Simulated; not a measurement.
Sr3As2O8: Electric field gradients

The cell is a Materials Project structure (computed, not necessarily an observed phase), taken as it stands.

Space group R-3m:H (No. 166); a = 5.5967, c = 20.0986 Å, γ = 120.00°.

```csv
site,Wyckoff,site symmetry,x,y,z
Sr1,3a,-3m,0.0000,0.0000,0.0000
Sr2,6c,3m,0.0000,0.0000,0.2030
As,6c,3m,0.0000,0.0000,0.5937
O6,18h,.m,0.8346,0.1654,0.4345
O8,6c,3m,0.0000,0.0000,0.6775
```

One atom of each set is listed; the run and its k-mesh use a cell of 13 atoms with edges of 7.44, 7.44, 7.44 Å.

The numbers come from a DFT calculation (r2SCAN, plane waves and PAW, scalar-relativistic, 500 eV cutoff, Γ-centred 5×5×5 k-points, Fermi–Dirac smearing 0.02 eV).

Conventions: |V_zz| ≥ |V_yy| ≥ |V_xx|, η = (V_xx − V_yy)/V_zz, C_Q = eQV_zz/h.

⁸⁷Sr: I = 9/2, Q = 305.0 mb; As-75: I = 3/2, Q = 311.0 mb; ¹⁷O: I = 5/2, Q = -25.58 mb. Nuclear quadrupole moments: year-2017 set (Pyykkö).

```
site  atoms                               first shell  V_zz (10²¹ V/m²)     η  C_Q (MHz)
 Sr1      1                             6 O at 2.61 Å            -11.48  0.00      -84.6
 Sr2      2                       10 O at 2.40–2.86 Å             -7.84  0.00      -57.8
  As      2                        4 O at 1.69–1.70 Å             -1.48  0.00      -11.1
  O6      6  1 As at 1.70 Å; also 4 Sr at 2.61–2.86 Å             11.93  0.19      -7.38
  O8      2  1 As at 1.69 Å; also 4 Sr at 2.40–3.24 Å             12.27  0.00      -7.59
```

An axis of threefold or higher order runs through Sr1, Sr2, As and O8, so V_zz lies along it and η is zero. At O6 V_zz points along its bond to As (within 1°).

The largest force is 0.3 eV/Å, so the atoms aren't at the calculated equilibrium and relaxing them would move these values. Without spin–orbit coupling (the program notes it for Sr) the gradients can shift by some per cent, and by up to a factor of two, as the program warns.

The run took 17 s of wall time (17 s of CPU time) and 1.6 GiB at its peak, on 1 thread of AMD EPYC 9R45 (Zen 5) (x86_64; 90 cores open to the job, memory cap 2.5 GiB, no GPU), a shared host with a load of 0.5 a core.
